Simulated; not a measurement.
VRu under pressure

Level of theory: DFT PBEsol, scalar-relativistic, plane waves, PAW. Cutoff 420 eV, 14×14×14 k-points (Γ-centred), Gaussian smearing of 0.20 eV. No spin polarisation. Phonons by linear response, acoustic sum rule imposed.

Relaxed structure:
```xyz
2
Lattice="2.9714 0.0000 0.0000 0.0000 2.9714 0.0000 0.0000 0.0000 2.9714" Properties=species:S:1:pos:R:3 pbc="T T T"
V     1.4857    1.4857    1.4857
Ru    0.0000    0.0000    0.0000
```

In a metal, frequencies and elastic constants depend on the k mesh and the smearing, soft modes and shear constants most.

The cell is relaxed again at 3 and 10 GPa. How do volume, gap and optical modes at Γ (cm⁻¹, counted from the lowest optical one; a degenerate one stands once) change?

## Answers

```tsv
	0 GPa	3 GPa	10 GPa
V/V0	1.000	0.989	0.967
gap (eV)	0.00	0.00	0.00
mode 1	96	105	124
```

Run times: 3 timed runs behind this (PBEsol phonon) took 20 to 23 s of wall time each, on one thread of Intel Xeon 6975P-C (Granite Rapids). The hosts were shared, and the program was a development build.
